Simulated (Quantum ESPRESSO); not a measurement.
# ZrS2 (P-3m1) in Quantum ESPRESSO: settings compared

The runs below take ZrS2 through dielectric tensor, phonons, single point, with PBE, PBEsol, PBE0-EpsX.

Program: Quantum ESPRESSO 7.5. These are calculated values, not measurements. Logs are shortened: lines on timing, memory, paths and dates and some standing lists are left out, and cuts for length are marked.

## 1. Starting point

It takes space group P-3m1 (No. 164, trigonal). The conventional cell has a = 3.691 Å, b = 3.691 Å, c = 6.041 Å, α = 90.00°, β = 90.00°, γ = 120.00°. Around Zr (site symmetry -3m) lie 6 S at 2.57 Å. S (site symmetry 3m) has 3 Zr at 2.57 Å as nearest neighbours.

The cell is a database's computed one.

## 2. Dielectric tensor, PBE, spin-orbit coupling, no magnetisation

pw.in reads:

```
&CONTROL
  calculation = 'scf'
  prefix = 'pwscf'
  outdir = './tmp'
  pseudo_dir = './pseudo'
  tprnfor = .true.
  tstress = .true.
  disk_io = 'low'
/
&SYSTEM
  ibrav = 0
  nat = 3
  ntyp = 2
  ecutwfc = 66
  nbnd = 38
  occupations = 'smearing'
  smearing = 'fd'
  degauss = 0.00367493
  noncolin = .true.
  lspinorb = .true.
/
&ELECTRONS
  conv_thr = 6d-10
  electron_maxstep = 120
  mixing_beta = 0.5
/
ATOMIC_SPECIES
Zr    91.2240 Zr.upf
S     32.0600 S.upf
CELL_PARAMETERS angstrom
   3.6913825498    0.0000000000    0.0000000000
  -1.8456912749    3.1968310632    0.0000000000
   0.0000000000    0.0000000000    6.0410770100
ATOMIC_POSITIONS crystal
Zr     0.0000000000    0.0000000000    0.0000000000
S      0.3333333333    0.6666666667    0.2379099700
S      0.6666666667    0.3333333333    0.7620900300
K_POINTS automatic
8 8 4 0 0 1
```

scf2.in reads:

```
&CONTROL
  calculation = 'scf'
  prefix = 'pwscf'
  outdir = './tmp'
  pseudo_dir = './pseudo'
  tprnfor = .true.
  tstress = .true.
  disk_io = 'low'
/
&SYSTEM
  ibrav = 0
  nat = 3
  ntyp = 2
  ecutwfc = 66
  nbnd = 38
  occupations = 'fixed'
  noncolin = .true.
  lspinorb = .true.
/
&ELECTRONS
  conv_thr = 1d-13
  electron_maxstep = 120
  mixing_beta = 0.5
  startingpot = 'file'
  startingwfc = 'file'
/
ATOMIC_SPECIES
Zr    91.2240 Zr.upf
S     32.0600 S.upf
CELL_PARAMETERS angstrom
   3.6913825498    0.0000000000    0.0000000000
  -1.8456912749    3.1968310632    0.0000000000
   0.0000000000    0.0000000000    6.0410770100
ATOMIC_POSITIONS crystal
Zr     0.0000000000    0.0000000000    0.0000000000
S      0.3333333333    0.6666666667    0.2379099700
S      0.6666666667    0.3333333333    0.7620900300
K_POINTS automatic
8 8 4 0 0 1
```

ph.in reads:

```
dielectric of ZrS2
&INPUTPH
  prefix = 'pwscf'
  outdir = './tmp'
  tr2_ph = 1d-16
  fildyn = 'dyn'
  niter_ph = 60
  alpha_mix(1) = 0.7
  epsil = .true.
  trans = .false.
  zeu = .true.
/
0.0000000000 0.0000000000 0.0000000000
```

Potentials or basis: PseudoDojo 0.4 FR PBE standard.

Started as:

```sh
> OMP_NUM_THREADS=1 pw.x -in pw.in > pw.out
> OMP_NUM_THREADS=1 pw.x -in scf2.in > scf2.out
> OMP_NUM_THREADS=1 ph.x -in ph.in > ph.out
```

pw.out:

```text
This program is part of the open-source Quantum ESPRESSO suite
     for quantum simulation of materials; please cite
[... 9 lines left out ...]
     --------------------
     sticks:   dense  smooth     PW     G-vecs:    dense   smooth      PW
     Sum         889     889    253                34811    34811    5383

     Using Slab Decomposition

     bravais-lattice index     =            0
     lattice parameter (alat)  =       6.9757  a.u.
     unit-cell volume          =     481.0827 (a.u.)^3
     number of atoms/cell      =            3
     number of atomic types    =            2
     number of electrons       =        24.00
     number of Kohn-Sham states=           38
     kinetic-energy cutoff     =      66.0000  Ry
     charge density cutoff     =     264.0000  Ry
     scf convergence threshold =      6.0E-10
     mixing beta               =       0.5000
     number of iterations used =            8  plain     mixing
     Exchange-correlation= PBE
                           (   1   4   3   4   0   0   0)
     Non magnetic calculation with spin-orbit

     celldm(1)=   6.975702  celldm(2)=   0.000000  celldm(3)=   0.000000
     celldm(4)=   0.000000  celldm(5)=   0.000000  celldm(6)=   0.000000

     crystal axes: (cart. coord. in units of alat)
               a(1) = (   1.000000   0.000000   0.000000 )
               a(2) = (  -0.500000   0.866025   0.000000 )
               a(3) = (   0.000000   0.000000   1.636535 )

     reciprocal axes: (cart. coord. in units 2 pi/alat)
               b(1) = (  1.000000  0.577350 -0.000000 )
               b(2) = (  0.000000  1.154701  0.000000 )
               b(3) = (  0.000000 -0.000000  0.611047 )

     PseudoPot. # 1 for Zr read from file:
     Zr.upf
     Pseudo is Norm-conserving + core correction, Zval = 12.0
     Generated using ONCVPSP code by D. R. Hamann
     Using radial grid of 1622 points, 10 beta functions with:
                l(1) =   0
                l(2) =   0
                l(3) =   1
                l(4) =   1
                l(5) =   1
                l(6) =   1
                l(7) =   2
                l(8) =   2
                l(9) =   2
               l(10) =   2

     PseudoPot. # 2 for S  read from file:
     S.upf
     Pseudo is Norm-conserving + core correction, Zval =  6.0
     Generated using ONCVPSP code by D. R. Hamann
     Using radial grid of 1146 points, 10 beta functions with:
                l(1) =   0
                l(2) =   0
                l(3) =   1
                l(4) =   1
                l(5) =   1
                l(6) =   1
                l(7) =   2
                l(8) =   2
                l(9) =   2
               l(10) =   2

     atomic species   valence    mass     pseudopotential
     Zr               12.00    91.22400     Zr( 1.00)
     S                 6.00    32.06000     S ( 1.00)

     12 Sym. Ops., with inversion, found

   Cartesian axes

     site n.     atom                  positions (alat units)
         1        Zr     tau(   1) = (   0.0000000   0.0000000   0.0000000  )
         2        S      tau(   2) = (  -0.0000000   0.5773503   0.3893480  )
         3        S      tau(   3) = (   0.5000000   0.2886751   1.2471871  )

     number of k points=    30  Fermi-Dirac smearing, width (Ry)=  0.0037
                       cart. coord. in units 2pi/alat
        k(    1) = (   0.0000000   0.0000000   0.0763809), wk =   0.0078125
        k(    2) = (   0.0000000   0.0000000   0.2291427), wk =   0.0078125
        k(    3) = (   0.0000000   0.1443376   0.0763809), wk =   0.0234375
        k(    4) = (   0.0000000   0.1443376   0.2291427), wk =   0.0234375
        k(    5) = (   0.0000000   0.2886751   0.0763809), wk =   0.0234375
        k(    6) = (   0.0000000   0.2886751   0.2291427), wk =   0.0234375
[... 22 lines left out ...]
        k(   29) = (  -0.1250000   0.5051815  -0.0763809), wk =   0.0468750
        k(   30) = (  -0.1250000   0.5051815  -0.2291427), wk =   0.0468750

     Dense  grid:    34811 G-vectors     FFT dimensions: (  40,  40,  60)

     Initial potential from superposition of free atoms

     starting charge      23.9976, renormalised to      24.0000
     Starting wfcs are   36 randomized atomic wfcs +    2 random wfcs

     Self-consistent Calculation

     iteration #  1     ecut=    66.00 Ry     beta= 0.50
     Davidson diagonalization with overlap
     ethr =  1.00E-02,  avg # of iterations =  4.9

     Threshold (ethr) on eigenvalues was too large:
     Diagonalizing with lowered threshold

     Davidson diagonalization with overlap
     ethr =  8.46E-04,  avg # of iterations =  1.0

     total energy              =    -145.67520391 Ry
     estimated scf accuracy    <       0.20780941 Ry

     iteration #  2     ecut=    66.00 Ry     beta= 0.50
     Davidson diagonalization with overlap
     ethr =  8.66E-04,  avg # of iterations =  2.0

     total energy              =    -145.70511648 Ry
     estimated scf accuracy    <       0.07939331 Ry

     iteration #  3     ecut=    66.00 Ry     beta= 0.50
     Davidson diagonalization with overlap
     ethr =  3.31E-04,  avg # of iterations =  2.2

     total energy              =    -145.72583604 Ry
     estimated scf accuracy    <       0.02229130 Ry
[... 40 lines left out ...]
     total energy              =    -145.72887701 Ry
     estimated scf accuracy    <          4.5E-09 Ry

     iteration # 10     ecut=    66.00 Ry     beta= 0.50
     Davidson diagonalization with overlap
     ethr =  1.88E-11,  avg # of iterations =  2.5

     total energy              =    -145.72887701 Ry
     estimated scf accuracy    <          6.1E-10 Ry

     iteration # 11     ecut=    66.00 Ry     beta= 0.50
     Davidson diagonalization with overlap
     ethr =  2.55E-12,  avg # of iterations =  2.0

     End of self-consistent calculation

          k = 0.0000 0.0000 0.0764 (  4313 PWs)   bands (ev):

   -42.4806 -42.4806 -21.6596 -21.6596 -19.9426 -19.9426 -19.8394 -19.8394
    -6.0626  -6.0626  -4.7278  -4.7278   2.3815   2.3815   3.7118   3.7118
     3.7269   3.7269   6.2022   6.2022   6.3598   6.3598   6.4273   6.4273
     8.0679   8.0679   8.0731   8.0731   8.9970   8.9970  11.5281  11.5281
    11.5290  11.5290  12.3662  12.3662  12.5071  12.5071

          k = 0.0000 0.0000 0.2291 (  4320 PWs)   bands (ev):

   -42.4806 -42.4806 -21.6596 -21.6596 -19.9428 -19.9428 -19.8394 -19.8394
    -5.9325  -5.9325  -4.9275  -4.9275   2.9847   2.9847   3.7314   3.7314
     3.7461   3.7461   5.1766   5.1766   6.2751   6.2751   6.3579   6.3579
     8.0508   8.0508   8.0545   8.0545   9.2089   9.2089  11.7294  11.7294
    11.7314  11.7314  12.6830  12.6830  13.5955  13.5955

          k = 0.0000 0.1443 0.0764 (  4341 PWs)   bands (ev):
[... 33 lines left out ...]
   -42.4658 -42.4658 -21.7194 -21.7194 -20.0189 -20.0189 -19.9142 -19.9142
    -5.2265  -5.2265  -4.7685  -4.7685   2.5629   2.5629   3.4097   3.4097
     4.0261   4.0261   4.0943   4.0943   5.3735   5.3735   5.5719   5.5719
     7.7284   7.7284   9.5718   9.5718   9.9669   9.9669  11.7852  11.7852
    11.8403  11.8403  13.6061  13.6061  14.1042  14.1042

          k = 0.0000 0.4330 0.2291 (  4353 PWs)   bands (ev):

   -42.4658 -42.4658 -21.7194 -21.7194 -20.0189 -20.0189 -19.9142 -19.9142
    -5.2295  -5.2295  -4.7596  -4.7596   2.4492   2.4492   3.2119   3.2119
     3.9687   3.9687   4.4081   4.4081   5.4712   5.4712   5.8265   5.8265
     7.6249   7.6249   9.5973   9.5973   9.9456   9.9456  11.6339  11.6339
    11.7235  11.7235  13.0689  13.0689  13.7626  13.7626

          k = 0.0000-0.5774 0.0764 (  4364 PWs)   bands (ev):

   -42.4632 -42.4632 -21.7305 -21.7305 -20.0411 -20.0411 -19.9158 -19.9158
    -5.1444  -5.1444  -4.6893  -4.6893   2.2128   2.2128   3.7769   3.7769
     4.0226   4.0226   4.2135   4.2135   4.9713   4.9713   5.3563   5.3563
     7.6652   7.6652   9.7231   9.7231   9.9957   9.9957  12.1004  12.1004
    12.4483  12.4483  13.0726  13.0726  14.3054  14.3054

          k = 0.0000-0.5774 0.2291 (  4360 PWs)   bands (ev):

   -42.4632 -42.4632 -21.7305 -21.7305 -20.0411 -20.0411 -19.9159 -19.9159
    -5.1887  -5.1887  -4.6316  -4.6316   2.1403   2.1403   3.4710   3.4710
     3.9446   3.9446   4.2811   4.2811   5.4615   5.4615   5.5974   5.5974
     7.5501   7.5501   9.7175   9.7175   9.9949   9.9949  11.8311  11.8311
    12.4034  12.4034  12.8677  12.8677  13.7333  13.7333

          k = 0.1250 0.2165 0.0764 (  4355 PWs)   bands (ev):

   -42.4737 -42.4737 -21.6861 -21.6861 -19.9597 -19.9597 -19.8953 -19.8953
    -5.6369  -5.6369  -4.8194  -4.8194   2.8933   2.8933   3.4621   3.4621
     3.8647   3.8647   4.6354   4.6354   5.3440   5.3440   6.2638   6.2638
     8.4339   8.4339   8.6612   8.6612   9.5497   9.5497  11.1373  11.1373
    11.3146  11.3146  14.1493  14.1493  14.5561  14.5561

          k = 0.1250 0.2165 0.2291 (  4345 PWs)   bands (ev):

   -42.4737 -42.4737 -21.6862 -21.6862 -19.9598 -19.9598 -19.8953 -19.8953
    -5.5190  -5.5190  -4.9668  -4.9668   3.0019   3.0019   3.5173   3.5173
     3.8684   3.8684   4.7646   4.7646   5.3029   5.3029   5.9110   5.9110
     8.4929   8.4929   8.5724   8.5724   9.8005   9.8005  10.9725  10.9725
    11.2619  11.2619  14.6250  14.6250  14.7455  14.7455
[... 99 lines left out ...]
   -42.4658 -42.4658 -21.7194 -21.7194 -20.0189 -20.0189 -19.9142 -19.9142
    -5.1522  -5.1522  -4.8582  -4.8582   2.6517   2.6517   3.6674   3.6674
     4.0051   4.0051   4.0686   4.0686   5.1243   5.1243   5.3131   5.3131
     7.7751   7.7751   9.5884   9.5884   9.8630   9.8630  11.9786  11.9786
    12.2769  12.2769  13.4469  13.4469  14.7117  14.7118

          k = 0.0000 0.4330-0.2291 (  4353 PWs)   bands (ev):

   -42.4658 -42.4658 -21.7194 -21.7194 -20.0189 -20.0189 -19.9142 -19.9142
    -5.1581  -5.1581  -4.8466  -4.8466   2.5346   2.5346   3.3436   3.3436
     4.0046   4.0046   4.4474   4.4474   5.3339   5.3339   5.4319   5.4319
     7.6949   7.6949   9.6133   9.6133   9.8411   9.8411  11.7634  11.7634
    12.2263  12.2263  12.9560  12.9560  14.3462  14.3462

          k =-0.1250 0.3608-0.0764 (  4354 PWs)   bands (ev):

   -42.4676 -42.4676 -21.7111 -21.7111 -19.9959 -19.9959 -19.9209 -19.9209
    -5.2204  -5.2204  -4.8997  -4.8997   3.1341   3.1341   3.4248   3.4248
     3.6892   3.6892   4.2624   4.2624   4.8502   4.8502   5.6474   5.6474
     8.3226   8.3226   9.1038   9.1038   9.8970   9.8970  11.1822  11.1822
    12.1735  12.1735  14.2424  14.2424  15.4803  15.4803

          k =-0.1250 0.3608-0.2291 (  4358 PWs)   bands (ev):

   -42.4676 -42.4676 -21.7111 -21.7111 -19.9959 -19.9959 -19.9210 -19.9210
    -5.1310  -5.1310  -4.9925  -4.9925   2.9164   2.9164   3.2220   3.2220
     4.0359   4.0359   4.4854   4.4854   4.8865   4.8865   5.6328   5.6328
     8.2886   8.2886   9.0447   9.0447   9.9134   9.9134  11.2849  11.2849
    11.7082  11.7082  14.1805  14.1805  15.0982  15.0982

          k =-0.1250 0.5052-0.0764 (  4362 PWs)   bands (ev):

   -42.4632 -42.4632 -21.7295 -21.7295 -20.0307 -20.0307 -19.9281 -19.9281
    -5.0613  -5.0613  -4.7816  -4.7816   2.4879   2.4879   3.5246   3.5246
     4.1697   4.1697   4.2663   4.2663   4.7491   4.7491   5.0587   5.0587
     8.1657   8.1657   9.5508   9.5508   9.8872   9.8872  11.5818  11.5818
    12.4631  12.4631  13.7781  13.7781  14.7425  14.7425

          k =-0.1250 0.5052-0.2291 (  4367 PWs)   bands (ev):

   -42.4632 -42.4632 -21.7295 -21.7295 -20.0306 -20.0306 -19.9282 -19.9282
    -5.1005  -5.1005  -4.7350  -4.7350   2.4172   2.4172   3.3202   3.3202
     4.0778   4.0778   4.4057   4.4057   4.8993   4.8993   5.3818   5.3818
     8.0376   8.0376   9.5336   9.5336   9.8753   9.8753  11.5150  11.5150
    12.7273  12.7273  13.1315  13.1315  14.3331  14.3331

     the Fermi energy is     6.9815 ev

!    total energy              =    -145.72887701 Ry
     estimated scf accuracy    <          6.6E-11 Ry
     smearing contrib. (-TS)   =      -0.00000007 Ry
     internal energy E=F+TS    =    -145.72887694 Ry

     The total energy is F=E-TS. E is the sum of the following terms:
     one-electron contribution =     -55.19519444 Ry
     hartree contribution      =      35.41907560 Ry
     xc contribution           =     -32.73565636 Ry
     ewald contribution        =     -93.21710173 Ry

     convergence has been achieved in  11 iterations

     Forces acting on atoms (cartesian axes, Ry/au):

     atom    1 type  1   force =    -0.00000000    0.00000000    0.00000000
     atom    2 type  2   force =     0.00000000    0.00000000    0.00223106
     atom    3 type  2   force =     0.00000000    0.00000000   -0.00223106

     Total force =     0.003155     Total SCF correction =     0.000022

     Computing stress (Cartesian axis) and pressure

          total   stress  (Ry/bohr**3)                   (kbar)     P=        5.61
   0.00001394   0.00000000   0.00000000            2.05        0.00        0.00
   0.00000000   0.00001394   0.00000000            0.00        2.05        0.00
   0.00000000   0.00000000   0.00008648            0.00        0.00       12.72

=------------------------------------------------------------------------------=
   JOB DONE.
=------------------------------------------------------------------------------=
```

Run time: 30 min. Hardware: 1 thread of Arm Neoverse V2, shared host; peak memory 0.29 GiB.

Results:

```
Free energy                             : -1982.7424 eV
Pressure                                : 0.6 GPa
Largest force                           : 0.057 eV/Å
Electronic dielectric tensor (diagonal) : 11.30, 11.30, 4.82
Born charges (mean of the diagonal)     : Zr +5.34; S -2.70 e
```

Forces in eV/Å, atoms in the order of the input:
```
Zr   0.000  0.000  0.000
S    0.000  0.000  0.057
S    0.000  0.000 -0.057
```

Levels at points of the mesh, in eV from the valence-band top:
```csv
k point,band 20,band 21,band 22,band 23,band 24,band 25,band 26,band 27,band 28,band 29
"(0.00, 0.00, 0.12)",-0.23,-0.07,-0.07,0.00,0.00,1.64,1.64,1.65,1.65,2.57
```

Electronic dielectric tensor:
```
11.30  0.00  0.00
 0.00 11.30  0.00
 0.00  0.00  4.82
```

Born effective charge tensors (e):
atom 1, Zr
```
7.14 0.00 0.00
0.00 7.14 0.00
0.00 0.00 1.76
```
atom 2, S
```
-3.61  0.00  0.00
 0.00 -3.61  0.00
 0.00  0.00 -0.88
```
atom 3, S
```
-3.61  0.00  0.00
 0.00 -3.61  0.00
 0.00  0.00 -0.88
```

Caveat: the Born charges break their sum rule by 0.05 e, a sign of too thin a mesh; this functional lacks dispersion, which binds the layers, so the pressure and a relaxed spacing across them are unreliable.

(Continued in part 2 of 4.)
